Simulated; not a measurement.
## MoF₃: levels along high-symmetry lines

```
Mo F
1.0
     3.89850    0.00000    0.00000
     0.00000    3.89850    0.00000
     0.00000    0.00000    3.89850
Mo F
1 3
Direct
  0.00000 0.00000 0.00000
  0.50000 0.00000 0.00000
  0.00000 0.50000 0.00000
  0.00000 0.00000 0.50000
```

Atoms are numbered in the order listed.

The conventional cell has a = 3.899 Å, b = 3.899 Å, c = 3.899 Å, α = 90.00°, β = 90.00°, γ = 90.00°. Mo (atom 1) has 6 F at 1.95 Å as nearest neighbours. Around F (atom 2) lie 2 Mo at 1.95 Å.

The geometry is COD entry 2311072, unchecked; take it as a test cell.

Spin polarisation is left out, and whether a magnetic state lies lower isn't shown here.

Computed with DFT, PBE, all-electron LAPW, scalar-relativistic.

Settings: a Γ-centred 9×9×9 k mesh, Fermi–Dirac smearing of 0.08 eV, basis error target 1 meV/atom, no spin polarisation.

Points in fractions of the reciprocal vectors of this cell: Γ (0, 0, 0), X (0, 0.5, 0), M (0.5, 0.5, 0), R (0.5, 0.5, 0.5). The path joins them by straight lines in the order Γ–X–M–Γ–R–X–R–M; legs that retrace an earlier one aren't tabulated. Energies are in eV from the Fermi level.

(1) Is there a gap?

(2) List the levels between -20 and 6 eV at the symmetry points.

Results:

(1) none: with an odd electron count and no spin polarisation the bands can't all be full, a metal in this set-up (spin order or a larger cell could open a gap).

(2) 
Γ: -8.51 (×3), -7.39 (×3), -7.35 (×3), -1.44 (×3), 1.34 (×2), 1.65
X: -10.80, -8.31 (×2), -8.21 (×2), -8.04, -7.49, -7.36 (×2), -1.39, 0.04 (×2), 1.38, 3.25, 4.36
M: -10.96, -10.59, -9.56, -8.18 (×2), -8.13, -7.74 (×2), -6.67, 0.08 (×2), 1.10, 2.43, 5.76
R: -10.95 (×2), -10.35, -9.50 (×3), -6.67 (×3), 1.14 (×3), 5.66, 5.77 (×2)

The run behind this (4 atoms in its input) took 59 s on one thread (processor not recorded). The program was a development build.
